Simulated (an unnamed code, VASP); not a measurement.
# BaO2: VASP beside the unnamed code

```
Ba O
1.0
    -1.87246    1.87246    3.33877
     1.87246   -1.87246    3.33877
     1.87246    1.87246   -3.33877
Ba O
1 2
Cartesian
  0.0000 0.0000 0.0000
  0.0000 0.0000 2.6089
  0.0000 0.0000 4.0686
```

Alike in both runs: task single point; functional r2SCAN; k mesh 10 × 10 × 10; occupations gaussian, width 0.02 eV; no spin polarisation.

|  | VASP | unnamed code |
| --- | --- | --- |
| version | VASP 6.6.1 | unnamed code |
| potentials or method | VASP PAW PBE potentials, release 64 (Ba_sv, O) | scalar-relativistic, plane waves, PAW |
| plane-wave cutoff (eV) | 520 | 500 |
| valence electrons in the cell | 22 | 22 |

|  | VASP | unnamed code | unnamed code less VASP |
| --- | --- | --- | --- |
| gap on the k mesh at the Fermi level (eV) | 2.51 | 2.62 | +0.104 |
| least direct gap on the mesh (eV) | 2.51 | 2.62 | +0.104 |
| pressure (GPa) | 8.5 | 5.8 | -2.73 |
| largest component of the traceless stress (GPa) | 2.41 | 1.41 | -1.008 |
| rms of the force components (eV/Å) | 0.294 | 0.133 | -0.1613 |

Atom by atom the forces differ by 0.161 eV/Å (rms over components).

Caveats: the PAW data sets were made with another functional, which shifts forces and pressure a little (VASP); spin-orbit coupling is left out, which moves the levels of the heavy elements. A k mesh can miss the band edges.

Time and hardware:

|  | VASP | unnamed code |
| --- | --- | --- |
| wall time | not given | 4.5 s |
| run on | 1 core | 1 thread |
| processor | AMD EPYC 9R45 (Zen 5) | not recorded |
| launch command | `mpirun -np 1 vasp_std > vasp.out` | `dft run input.yaml --threads 1 --pin off --max-ram 1331MiB --backend cpu --events-out ev --progress --plain --runs-dir out` |

Each run was timed once on a shared host, so it is rough. A run may also have computed things that aren't shown. The unnamed code was a development build. These times show the scale of the cost.
